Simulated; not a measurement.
Input and command of a plane-wave DFT calculation:

```yaml
crystal:
  lattice:
    - [4.003, 0.0, 0.0]
    - [0.0, 4.003, 0.0]
    - [0.0, 0.0, 4.103075]
  atoms:
    - { symbol: Sr, position: [0.5, 0.5, 0.5] }
    - { symbol: Cd, position: [0.0, 0.0, 0.0] }
basis:
  ecutwfc: 420
kpoints:
  mp_grid: { grid: [12, 12, 12] }
hamiltonian:
  xc: pbesol
scf:
  occupations: { method: gaussian, width: 0.15 }
output:
  forces: true
  stress: true
  eigenvalues: true
```

```bash
dft run input.yaml --threads 1 --pin off --max-ram 2560MiB --backend cpu --events-out ev --progress --plain --runs-dir out
```

Processor: Arm Neoverse V1, 1 thread, on a host shared with other jobs.

**Question.** Estimate time, memory and problem size.

**Answer.** About 12 s on 1 thread of Arm Neoverse V1 (shared host), peak memory 0.45 GiB. It solves 19 bands at 196 k points (the mesh reduced by symmetry) with about 1301 plane waves, in 6 SCF iterations.
